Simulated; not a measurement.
Take a crystal in which Cl has been replaced by F on all its sites, with the cell rescaled by a rough guess (in some cases also distorted within its space group) and nothing relaxed:

```cif
data_structure
_symmetry_space_group_name_H-M 'P 1'
_symmetry_Int_Tables_number 1
_cell_length_a 3.1038
_cell_length_b 3.1038
_cell_length_c 4.3253
_cell_angle_alpha 90.000
_cell_angle_beta 90.000
_cell_angle_gamma 81.881
_cell_volume 41.25
loop_
_atom_site_label
_atom_site_type_symbol
_atom_site_fract_x
_atom_site_fract_y
_atom_site_fract_z
_atom_site_occupancy
H1 H 0.91900 0.08100 0.83000 1
H2 H 0.08100 0.91900 0.33000 1
F1 F 0.75000 0.25000 0.00000 1
F2 F 0.25000 0.75000 0.50000 1
```

Theory: DFT PBE, scalar-relativistic, plane waves, PAW.

Cutoff 420 eV; k points 8×8×6 on the computed 4-atom cell (Γ-centred); Gaussian smearing, width 0.02 eV; no spin polarisation.

Q: What pressure does the cell carry?

A: The pressure is -7.0 GPa (positive in compression), so the cell would contract.

Q: Is it a metal on this mesh?

A: No: the gap is 6.46 eV, the least direct gap 6.46 eV.

Q: What is its energy against the elements in their standard states?

A: -1.472 eV/atom at this unrelaxed geometry, with the elements in the same functional.

The cell holds molecules, and where no dispersion correction was added their binding is poorly described.

Time and hardware: 3 timed runs behind this (inputs of 2 to 4 atoms) needed 3.8 to 4.1 s of wall time each, on one thread (processor not recorded). For example: PBE single point, 3.8 s. The program was a development build.
